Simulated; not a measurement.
BaGaSi: how the axes shrink under pressure

BaGaSi, P-6m2, a = 4.270 Å, c = 5.136 Å. The structure is a Materials Project entry; whether it is the stable form wasn't checked. The program: PBE, PAW, 420 eV, Γ-centred 12×12×8 mesh on 3 atoms, Gaussian smearing 0.10 eV; no spin polarisation. Cell and atoms are relaxed at each pressure, and no other structure is tried, so the rows at high pressure may lie past a change of phase. y = 100 ln(c/c0) with c0 = 5.1362 Å, so nearly a change in per cent. The pressures are the targets, met within 0.04 GPa.

```tsv
P (GPa)	y	100 ln(a/a0)
-1.0	?	?
0.0	0.00	0.00
1.0	-0.96	-0.52
4.0	-3.15	-2.03
12.0	-7.62	-4.79
25.0	-13.74	-7.62
50.0	-23.42	-10.60
```

Problem. Fit y = c1 P + c2 P² to the other rows, give the linear compressibility along c, and predict the missing y.

Solution. Least squares on the rows shown. y = −0.66160 P + 0.0038936 P². The linear compressibility along c is −c1/100 = 6.62 per TPa, against 4.26 along a from the same fit to the last column (its missing entry is 0.68): the crystal is softer along c at low pressure. The runs next to zero pressure give 9.61 and 6.17, so a parabola over the whole range misstates the start. With a term in P³ added, the coefficient of P becomes -0.7815, 18 % more, which shows how far this figure hangs on the form. At P = -1.0 the fit asked for gives 0.67. The run gave 0.92, so the fit is 0.25 too low, within the rms miss on the fitted rows (0.35): the form describes this series only roughly.

The mesh isn't the same in all rows (12×12×8, 12×12×10).

Run times: 7 of the runs behind this (inputs of 3 atoms) took 34 s to 1.8 min of wall time each (median 64 s), on 1 to 2 threads of Intel Xeon 6975P-C (Granite Rapids), where recorded. Of these: PBE cell relaxation, 34 s on 2 threads. Some hosts were shared, so the times are rough. The program was a development build.
